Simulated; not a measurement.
## Orbital-resolved density of states of YCo3B2

```xyz
6
Lattice="5.0330 0.0000 0.0000 -2.5165 4.3587 0.0000 0.0000 0.0000 3.0380" Properties=species:S:1:pos:R:3 pbc="T T T"
Y     0.0000    0.0000    0.0000
Co    2.5165    0.0000    1.5190
Co    1.2583    2.1794    1.5190
Co   -1.2583    2.1794    1.5190
B     0.0000    2.9058    0.0000
B     2.5165    1.4529    0.0000
```

Atoms are numbered in the order listed.

The geometry is COD entry 1510629, unchecked; take it as a test cell.

Computed with DFT, PBE, all-electron LAPW, scalar-relativistic.

Sampling and basis: a Γ-centred 7×7×10 k mesh, Fermi–Dirac smearing of 0.05 eV, basis error target 0.5 meV/atom, spin-polarised from start moments Co2 2, Co3 2, Co4 2 μB (the moments died away, and the run ended non-magnetic).

States per eV for one atom of each kind, in 0.4 eV bins named by their centres, from the Fermi level, projected on a minimal set of Löwdin-orthogonalised atomic shells; orbitals are real harmonics on the Cartesian axes, equal curves share a column, and empty bins are left out, as is all above 6.7 eV, near the top of the computed bands.

Y1 4d:

```
# E all all_up=all_dn dz2_up=dz2_dn dxz_up=dxz_dn=dyz_up=dyz_dn dx2-y2_up=dx2-y2_dn=dxy_up=dxy_dn
-10.3 0.01 0.00 0.00 0.00 0.00
-9.9 0.01 0.01 0.00 0.00 0.00
-9.5 0.02 0.01 0.01 0.00 0.00
-9.1 0.03 0.02 0.01 0.00 0.00
-8.7 0.03 0.02 0.01 0.00 0.00
-8.3 0.11 0.05 0.01 0.00 0.02
-7.9 0.13 0.07 0.01 0.00 0.02
-7.5 0.16 0.08 0.01 0.00 0.03
-7.1 0.17 0.08 0.01 0.00 0.04
-6.7 0.04 0.02 0.00 0.00 0.01
-6.3 0.01 0.01 0.00 0.00 0.00
-5.9 0.03 0.02 0.00 0.01 0.00
-5.5 0.05 0.03 0.00 0.01 0.00
-5.1 0.11 0.06 0.00 0.01 0.02
-4.7 0.15 0.08 0.01 0.01 0.02
-4.3 0.12 0.06 0.02 0.01 0.01
-3.9 0.18 0.09 0.03 0.01 0.02
-3.5 0.12 0.06 0.01 0.01 0.02
-3.1 0.38 0.19 0.05 0.02 0.05
-2.7 0.53 0.26 0.01 0.07 0.06
-2.3 0.83 0.41 0.08 0.13 0.04
-1.9 0.31 0.15 0.01 0.06 0.02
-1.5 0.49 0.24 0.01 0.08 0.04
-1.1 0.72 0.36 0.02 0.12 0.05
-0.7 0.43 0.22 0.00 0.06 0.05
-0.3 0.34 0.17 0.00 0.06 0.02
0.1 0.23 0.12 0.00 0.04 0.01
0.5 0.16 0.08 0.01 0.03 0.01
0.9 0.63 0.32 0.18 0.05 0.01
1.3 1.27 0.64 0.34 0.10 0.05
1.7 1.36 0.68 0.16 0.09 0.17
2.1 0.65 0.32 0.07 0.07 0.06
2.5 0.53 0.26 0.08 0.06 0.04
2.9 0.54 0.27 0.09 0.05 0.04
3.3 0.45 0.23 0.05 0.04 0.05
3.7 0.50 0.25 0.05 0.03 0.07
4.1 1.24 0.62 0.10 0.11 0.15
4.5 1.37 0.69 0.11 0.20 0.09
4.9 1.02 0.51 0.04 0.16 0.07
5.3 1.22 0.61 0.05 0.20 0.07
5.7 1.15 0.57 0.05 0.15 0.11
6.1 1.40 0.70 0.07 0.11 0.20
6.5 1.60 0.80 0.10 0.09 0.26
```

Co2 3d:

```
# E all all_up=all_dn dz2_up=dz2_dn dxz_up=dxz_dn dyz_up=dyz_dn dx2-y2_up=dx2-y2_dn dxy_up=dxy_dn
-9.9 0.01 0.00 0.00 0.00 0.00 0.00 0.00
-9.5 0.01 0.01 0.00 0.00 0.00 0.00 0.00
-9.1 0.02 0.01 0.00 0.00 0.00 0.01 0.00
-8.7 0.01 0.01 0.00 0.00 0.00 0.00 0.00
-8.3 0.02 0.01 0.00 0.00 0.00 0.01 0.00
-7.9 0.03 0.02 0.00 0.00 0.01 0.00 0.00
-7.5 0.07 0.03 0.00 0.00 0.03 0.00 0.00
-7.1 0.16 0.08 0.00 0.00 0.08 0.00 0.00
-6.7 0.09 0.04 0.00 0.00 0.04 0.00 0.00
-6.3 0.02 0.01 0.00 0.00 0.00 0.00 0.00
-5.9 0.04 0.02 0.01 0.00 0.00 0.01 0.00
-5.5 0.06 0.03 0.01 0.00 0.01 0.01 0.00
-5.1 0.15 0.07 0.04 0.00 0.01 0.01 0.02
-4.7 0.25 0.12 0.04 0.01 0.03 0.02 0.02
-4.3 0.39 0.19 0.02 0.03 0.10 0.01 0.02
-3.9 0.65 0.33 0.05 0.06 0.14 0.04 0.04
-3.5 0.76 0.38 0.05 0.04 0.15 0.10 0.04
-3.1 1.56 0.78 0.20 0.15 0.16 0.12 0.14
-2.7 1.35 0.67 0.08 0.08 0.11 0.12 0.29
-2.3 2.13 1.06 0.34 0.04 0.21 0.18 0.29
-1.9 1.64 0.82 0.21 0.07 0.12 0.07 0.34
-1.5 1.71 0.85 0.15 0.18 0.07 0.24 0.21
-1.1 3.17 1.58 0.18 0.65 0.31 0.30 0.15
-0.7 3.31 1.65 0.16 0.66 0.25 0.45 0.13
-0.3 1.77 0.89 0.20 0.19 0.05 0.34 0.11
0.1 0.74 0.37 0.16 0.07 0.02 0.09 0.03
0.5 0.43 0.22 0.11 0.03 0.02 0.03 0.04
0.9 0.57 0.28 0.10 0.01 0.02 0.03 0.13
1.3 0.87 0.44 0.15 0.02 0.02 0.04 0.20
1.7 0.69 0.35 0.11 0.02 0.02 0.03 0.16
2.1 0.22 0.11 0.03 0.01 0.02 0.02 0.04
2.5 0.16 0.08 0.01 0.01 0.02 0.01 0.02
2.9 0.13 0.07 0.01 0.01 0.03 0.01 0.01
3.3 0.11 0.05 0.00 0.01 0.02 0.01 0.01
3.7 0.10 0.05 0.00 0.02 0.02 0.00 0.00
4.1 0.30 0.15 0.00 0.05 0.08 0.02 0.01
4.5 0.27 0.13 0.00 0.02 0.07 0.03 0.01
4.9 0.13 0.06 0.00 0.01 0.03 0.01 0.00
5.3 0.18 0.09 0.00 0.01 0.06 0.02 0.00
5.7 0.09 0.05 0.00 0.01 0.03 0.01 0.00
6.1 0.08 0.04 0.00 0.00 0.02 0.01 0.00
6.5 0.09 0.05 0.01 0.00 0.03 0.01 0.00
```

B5 2p:

```
# E all all_up=all_dn pz_up=pz_dn px_up=px_dn=py_up=py_dn
-9.9 0.01 0.01 0.00 0.00
-9.5 0.02 0.01 0.00 0.00
-9.1 0.04 0.02 0.01 0.01
-8.7 0.03 0.02 0.01 0.00
-8.3 0.07 0.03 0.01 0.01
-7.9 0.07 0.04 0.02 0.01
-7.5 0.08 0.04 0.02 0.01
-7.1 0.06 0.03 0.01 0.01
-6.7 0.02 0.01 0.00 0.00
-6.3 0.04 0.02 0.02 0.00
-5.9 0.10 0.05 0.05 0.00
-5.5 0.15 0.08 0.05 0.01
-5.1 0.40 0.20 0.04 0.08
-4.7 0.53 0.26 0.09 0.08
-4.3 0.57 0.28 0.14 0.07
-3.9 0.75 0.38 0.15 0.11
-3.5 0.55 0.27 0.14 0.07
-3.1 1.07 0.53 0.13 0.20
-2.7 0.60 0.30 0.07 0.11
-2.3 0.48 0.24 0.04 0.10
-1.9 0.15 0.07 0.02 0.03
-1.5 0.09 0.04 0.02 0.01
-1.1 0.18 0.09 0.02 0.03
-0.7 0.19 0.09 0.02 0.04
-0.3 0.21 0.10 0.03 0.03
0.1 0.21 0.11 0.03 0.04
0.5 0.18 0.09 0.04 0.03
0.9 0.22 0.11 0.04 0.04
1.3 0.42 0.21 0.06 0.07
1.7 0.38 0.19 0.04 0.08
2.1 0.21 0.11 0.05 0.03
2.5 0.25 0.13 0.08 0.03
2.9 0.24 0.12 0.06 0.03
3.3 0.19 0.10 0.03 0.03
3.7 0.12 0.06 0.01 0.03
4.1 0.45 0.22 0.04 0.09
4.5 0.50 0.25 0.08 0.09
4.9 0.32 0.16 0.05 0.06
5.3 0.47 0.23 0.10 0.07
5.7 0.32 0.16 0.08 0.04
6.1 0.39 0.20 0.06 0.07
6.5 0.58 0.29 0.09 0.10
```

Y1 5s:

```
# E all all_up=all_dn
-10.3 0.03 0.02
-9.9 0.04 0.02
-9.5 0.04 0.02
-9.1 0.03 0.02
-8.7 0.02 0.01
-8.3 0.03 0.01
-7.9 0.03 0.01
-7.5 0.03 0.01
-7.1 0.01 0.01
-5.5 0.02 0.01
-5.1 0.07 0.03
-4.7 0.07 0.03
-4.3 0.06 0.03
-3.9 0.10 0.05
-3.5 0.16 0.08
-3.1 0.11 0.05
-2.7 0.02 0.01
-2.3 0.14 0.07
-1.9 0.05 0.03
-1.5 0.08 0.04
-1.1 0.08 0.04
-0.7 0.03 0.02
-0.3 0.05 0.03
0.1 0.05 0.02
0.5 0.02 0.01
0.9 0.02 0.01
1.3 0.03 0.02
1.7 0.08 0.04
2.1 0.04 0.02
2.5 0.02 0.01
2.9 0.01 0.00
3.3 0.01 0.00
3.7 0.01 0.00
4.1 0.01 0.01
4.5 0.04 0.02
4.9 0.03 0.01
5.3 0.03 0.02
5.7 0.07 0.03
6.1 0.07 0.04
6.5 0.18 0.09
```

Co2 4s:

```
# E all all_up=all_dn
-10.3 0.03 0.02
-9.9 0.06 0.03
-9.5 0.08 0.04
-9.1 0.10 0.05
-8.7 0.06 0.03
-8.3 0.09 0.05
-7.9 0.08 0.04
-7.5 0.06 0.03
-7.1 0.03 0.02
-6.7 0.01 0.01
-6.3 0.01 0.01
-5.9 0.02 0.01
-5.5 0.03 0.01
-5.1 0.06 0.03
-4.7 0.07 0.03
-4.3 0.06 0.03
-3.9 0.05 0.03
-3.5 0.02 0.01
-3.1 0.03 0.02
-2.7 0.02 0.01
-2.3 0.06 0.03
-1.9 0.03 0.02
-1.5 0.05 0.03
-1.1 0.07 0.03
-0.7 0.03 0.01
-0.3 0.02 0.01
0.1 0.02 0.01
0.5 0.01 0.01
0.9 0.02 0.01
1.3 0.05 0.03
1.7 0.05 0.03
2.1 0.02 0.01
2.5 0.01 0.00
4.1 0.01 0.00
4.5 0.01 0.01
4.9 0.01 0.00
5.3 0.02 0.01
5.7 0.01 0.01
6.1 0.01 0.01
6.5 0.02 0.01
```

B5 2s:

```
# E all all_up=all_dn
-10.3 0.04 0.02
-9.9 0.08 0.04
-9.5 0.13 0.07
-9.1 0.19 0.09
-8.7 0.14 0.07
-8.3 0.27 0.13
-7.9 0.32 0.16
-7.5 0.42 0.21
-7.1 0.55 0.28
-6.7 0.20 0.10
-6.3 0.03 0.01
-5.9 0.02 0.01
-5.5 0.03 0.02
-5.1 0.03 0.02
-4.7 0.06 0.03
-4.3 0.05 0.03
-3.9 0.07 0.04
-3.5 0.06 0.03
-3.1 0.07 0.04
-2.7 0.02 0.01
-2.3 0.01 0.01
-1.1 0.01 0.01
-0.7 0.01 0.01
-0.3 0.02 0.01
0.1 0.02 0.01
0.5 0.03 0.01
0.9 0.03 0.01
1.3 0.03 0.02
1.7 0.03 0.02
2.1 0.03 0.01
2.5 0.04 0.02
2.9 0.04 0.02
3.3 0.03 0.02
3.7 0.03 0.01
4.1 0.17 0.09
4.5 0.20 0.10
4.9 0.10 0.05
5.3 0.18 0.09
5.7 0.13 0.06
6.1 0.14 0.07
6.5 0.11 0.06
```

Time and hardware: the run behind this (6 atoms in its input) took 66 s on 2 threads (processor not recorded). The program was a development build.
